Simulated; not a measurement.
# CaGaSi: how the free axis answers a strain

CaGaSi, P-6m2, a = 4.149 Å, c = 4.365 Å. The structure is a Materials Project entry; whether it is the stable form wasn't checked. The program: PBE, PAW, 420 eV, Γ-centred 12×12×10 mesh on 3 atoms, Gaussian smearing 0.10 eV; no spin polarisation. Series: biaxial strain in the a-b plane, c and atoms relaxed; x is the strain in per cent. y is the change of c in per cent of 4.365 Å.

| x (%) | y (%) |
| --- | --- |
| -4.5 | 2.53 |
| -3.0 | 1.74 |
| -1.5 | 0.83 |
| 0.0 | 0.00 |
| 1.5 | -0.64 |
| 3.0 | ? |
| 4.5 | -1.67 |

Q: Fit y = c1 x + c2 x² to the other rows, say what c1 measures, and predict the missing y.

A: Least squares on the rows shown. y = −0.4762 x + 0.02266 x². With no stress along c, c1 = −2C13/C33 = -0.476. With a term in x³ added, the coefficient of x becomes -0.5180, 9 % more, which shows how far this figure hangs on the form. At x = 3.0 the fit asked for gives -1.22 %. The run gave -1.21 %, so the fit is 0.01 % too low, within the rms miss on the fitted rows (0.07 %).

Wall time of the runs with 3 atoms in the input, where recorded: PBE single point, 9.4 s; PBE cell relaxation (6 runs), 27 to 35 s each. They ran on one thread (processor not recorded). Each time covers all that its run computed. The program was a development build.
